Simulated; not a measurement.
# TiSe2 under changes of volume

One of the cells (21.671 Å³/atom); the others are scaled copies at fixed shape and fractional positions:

```
CELL_PARAMETERS angstrom
3.53600 0.00000 0.00000
-1.76800 3.06227 0.00000
0.00000 0.00000 6.00400
ATOMIC_POSITIONS crystal
Se 0.66667 0.33333 0.74480
Se 0.33333 0.66667 0.25520
Ti 0.00000 0.00000 0.00000
```

- Program: an electronic-structure code
- Functional: SVWN5
- Potentials or basis: built-in PAW
- Cutoff: 420 eV (not typed: the program's choice for these potentials)
- k mesh: 9 × 9 × 5
- Occupations: fermi-dirac, width 0.05 eV
- Spin: no spin polarisation

| volume (Å³/atom) | energy over the lowest point (meV/atom) | pressure (GPa) | largest force (eV/Å) |
| --- | --- | --- | --- |
| 20.371 | 0.00 | 0.4 | 0.350 |
| 20.804 | 1.57 | -1.5 | 0.121 |
| 21.237 | 8.13 | -3.3 | 0.091 |
| 21.671 | 19.19 | -4.8 | 0.288 |
| 22.104 | 34.26 | -6.3 | 0.471 |
| 22.538 | 52.95 | -7.5 | 0.641 |
| 22.971 | ? | ? | ? |

**Question.** What does the run at 22.971 Å³/atom give?

**Answer.** Energy over the lowest point 74.86 meV/atom; pressure -8.6 GPa; largest force 0.800 eV/Å.

Worked out: A Birch-Murnaghan fit of order 3 (a polynomial in V^(-2/3)) to the other rows has its minimum at 20.46 Å³/atom with B0 = V·E''(V) = 95 GPa and B' = 4.2 at fixed shape and positions, which overstates the stiffness. It gives 74.83 meV/atom at 22.971 Å³/atom, against the run's 74.86, and -dE/dV = -8.6 GPa, against -8.6.

Energies are extrapolated to zero smearing.

Caveats: the PAW data sets come from PBE, with cores solved anew for the run's functional, which leaves a small shift of forces and pressure.

Timing: 7 timed runs behind this (SVWN5 single point; inputs of 3 atoms) needed 1.8 to 2.8 s of wall time each (median 2 s), on 2 threads of Arm Neoverse V2. Launch command: `dft run input.yaml --threads 2 --pin off --max-ram 5120MiB --backend cpu --events-out ev --progress --plain --runs-dir out`. The hosts were shared with other jobs. The program was a development build.
